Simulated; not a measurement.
GdPd3 (Pm-3m): couplings from the magnetic force theorem

The source of the geometry is a structure as deposited in COD; atoms and cell stay fixed.

Settings: PBE, 8×8×8 k mesh, Fermi–Dirac smearing of 0.05 eV. PAW means the program on its default frozen-core files. Site moments are integrated in spheres about the atoms.

The run was typed so:

```yaml
crystal:
  lattice:
    - [4.08, 0.0, 0.0]
    - [0.0, 4.08, 0.0]
    - [0.0, 0.0, 4.08]
  atoms:
    - { symbol: Gd, position: [0.0, 0.0, 0.0], spin: 6.9 }
    - { symbol: Pd, position: [0.0, 0.5, 0.5] }
    - { symbol: Pd, position: [0.5, 0.0, 0.5] }
    - { symbol: Pd, position: [0.5, 0.5, 0.0] }
magnetization:
  spin_polarized: true
kpoints:
  mp_grid: { grid: [8, 8, 8] }
  band_path:
    path:
      - [0.0, 0.0, 0.0]
      - [0.0, 0.5, 0.0]
      - [0.5, 0.5, 0.0]
      - [0.0, 0.0, 0.0]
      - [0.5, 0.5, 0.5]
      - [0.0, 0.5, 0.0]
      - [0.5, 0.5, 0.5]
      - [0.5, 0.5, 0.0]
    npoints: 8
scf:
  occupations: { method: fermi_dirac, width: 0.05 }
hamiltonian:
  xc: pbe
  pseudopotentials: { kind: paw }
output:
  eigenvalues: false
  eigenstates:
    nscf_kmesh: { grid: [8, 8, 8] }
    top_band: c53
    exchange_couplings: { magnetic: [{ species: Gd }] }
```

Command: `dft run input.yaml --threads 2 --pin off --max-ram 6144MiB --backend cpu --events-out ev --progress --plain --runs-dir out`

Site moments (μB): Gd1 6.92, Pd2 0.00, Pd3 0.00, Pd4 0.00. Cell moment 7.02 μB.

Couplings come from the force theorem (directions of the magnetic atoms constrained, all else relaxed) on a 8×8×8 mesh, with E = −Σ J e_i·e_j over ordered pairs of unit vectors, so positive J favours parallel moments.

```
                    pair  count  J PAW (meV)
        Gd1–Gd at 4.08 Å      6        -0.30
        Gd1–Gd at 5.77 Å     12         0.00
        Gd1–Gd at 7.07 Å      8        +0.04
        Gd1–Gd at 8.16 Å      6        -0.03
        Gd1–Gd at 9.12 Å     24        +0.02
        Gd1–Gd at 9.99 Å     24        -0.03
       Gd1–Gd at 11.54 Å     12        -0.01
Gd1–Gd at 12.24 Å, set 1      6        +0.02
Gd1–Gd at 12.24 Å, set 2     24         0.00
       Gd1–Gd at 12.90 Å     24        -0.02
       Gd1–Gd at 13.53 Å     24         0.00
       Gd1–Gd at 14.13 Å      8        -0.01
```

Pairs at one distance with different couplings are listed as sets.

The program reports that this state isn't the lowest of its own couplings. The gain of the softest rotation is smaller than what its band sum leaves out of a whole turn, though, so more bands could change its sign.

The couplings come from one mesh, and their convergence in k wasn't tested.

Without U a semilocal functional puts the f levels too near the Fermi level, which can change moments and the order of magnetic states; site and cell moments are spin moments. Spin–orbit coupling is left out although heavy atoms are present. With open f shells a run can end in a state that isn't the lowest. None of this fixes the real material's magnetic order: only patterns that fit the cell were computed, without spin fluctuations and on one mesh and smearing, with a functional that can overstate moments.

Run time: the run behind this (4 atoms in its input) needed 3.2 min of wall time on 2 threads of Arm Neoverse V1, with a peak memory of 1.6 GiB. The host was shared, and the program was a development build.
